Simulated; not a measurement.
What moves the field gradients of CaF2 with a Ca vacancy?

Cell of run 1: a supercell of CaF2 (fluorite type, Fm-3m) built from a computed structure from the Materials Project (it need not be an observed phase), with all atoms left at the host's positions.

Space group Fm-3m (No. 225); a = 11.0321 Å.

```
site  Wyckoff  site symmetry       x       y       z
 Ca1      24d           m.mm  0.2500  0.2500  0.0000
 Ca7       4b           m-3m  0.5000  0.5000  0.5000
  F8      32f            .3m  0.3750  0.3750  0.3750
 F11      32f            .3m  0.8750  0.6250  0.6250
```

One atom of each set is listed; the run and its k-mesh use a cell of 23 atoms with edges of 7.80, 7.80, 7.80 Å.

Relaxed positions (PBE, cell held):

Ca1 (0.2500, 0.2500, 0.0000)
Ca7 (0.5000, 0.5000, 0.5000)
F8 (0.3790, 0.3790, 0.3790)
F11 (0.8628, 0.6372, 0.6372)

All runs are DFT with the program (plane waves and PAW, scalar-relativistic unless spin–orbit coupling is named, Γ-centred meshes, Fermi–Dirac smearing where given) in this cell, at cell charge -2.

Run 1: PBE, atoms at the host's positions; 420 eV, 3×3×3 k-points, smearing 0.01 eV.
Run 2: PBE, atoms relaxed; 420 eV, 3×3×3 k-points, smearing 0.01 eV.
Run 3: r2SCAN, at the relaxed atoms; 500 eV, 3×3×3 k-points, smearing 0.01 eV.

```tsv
run	Ca1 V_zz (η)	F8 V_zz (η)	F11 V_zz (η)
1	-1.37 (0.95)	0.33 (0.00)	-2.42 (0.00)
2	?	?	?
3	1.90 (0.46)	-0.79 (0.00)	-2.10 (0.00)
```

V_zz in 10²¹ V/m²; 3 of the 4 sets of like atoms are followed.

(1) Estimate the row of run 2.

Results:

(1) Ca1: 1.84 (0.50); F8: -0.70 (0.00); F11: -2.37 (0.00). It lies nearest to run 3, from whose tensors on these sites it differs by 0.27 at most (largest principal value of the difference, on F11). Taken one at a time, the positions of the atoms (as given or relaxed) move the tensors on these sites by up to 1.41 (largest principal value of the change, on Ca1), the functional (r2SCAN with its higher cutoff) by 0.27 (F11). On some sites the largest principal value moves to another axis from run to run, and the sign of V_zz can flip with it.

The defect repeats with the cell of 23 atoms, so it feels its images: sites between two images don't show the values beside a lone defect, and zeros or small values of η there can come from the images' arrangement. A uniform background compensates the cell's charge. In run 1 the atoms aren't at the calculated equilibrium (largest force 1.1 eV/Å).

Cost: 3 timed runs behind this (inputs of 23 atoms) needed 20 to 44 s of wall time each, on one thread of Intel Xeon Platinum 8175M (Skylake/Cascade Lake). Launch command: `dft run input.yaml --threads 1 --pin off --max-ram 2560MiB --backend cpu --events-out ev --progress --plain --runs-dir out`. The machines were shared, and the program was a development build.
